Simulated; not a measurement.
**ZrRu (Pm-3m): electronic heat capacity and spin susceptibility from the density of states**

Level of theory: DFT PBE, scalar-relativistic, plane waves, PAW.

Cutoff 420 eV; k points 14×14×14 on the computed 2-atom cell (Γ-centred); Gaussian smearing, width 0.10 eV; no spin polarisation.

Relaxed cell: Pm-3m, a = 3.270 Å, b = 3.270 Å, c = 3.270 Å, α = 90.00°, β = 90.00°, γ = 90.00°, 2 atoms in the primitive cell. Whether it is the stable form of this composition wasn't checked.

The density of states at the Fermi level is 0.474 states/eV in the cell of 2 atoms (1 formula unit; both spins, tetrahedra on a 21×21×21 mesh).

Task: What Sommerfeld coefficient and Pauli susceptibility does this give?

Result: Per formula unit N(E_F) = 0.474 states/eV. γ = (π²/3) k_B² N(E_F) N_A = 2.357 mJ/(mol K²) per state/eV, so γ = 1.1 mJ/(mol K²), a mole of formula units. χ_P = μ_B² N(E_F) N_A = 3.23×10⁻⁵ emu/mol per state/eV gives 1.5×10⁻⁵ emu/mol. This is the bare band result: a measured γ of the same phase is as a rule larger by a factor 1 + λ from phonons and spin fluctuations, the spin part of χ is larger by the Stoner factor, and a measured χ also holds orbital and core terms. N(E_F) at one energy is sensitive to the mesh where the density of states has sharp peaks.

Cost: 1 run of about 0.33 core-minutes, on Arm Neoverse V1 (shared hosts).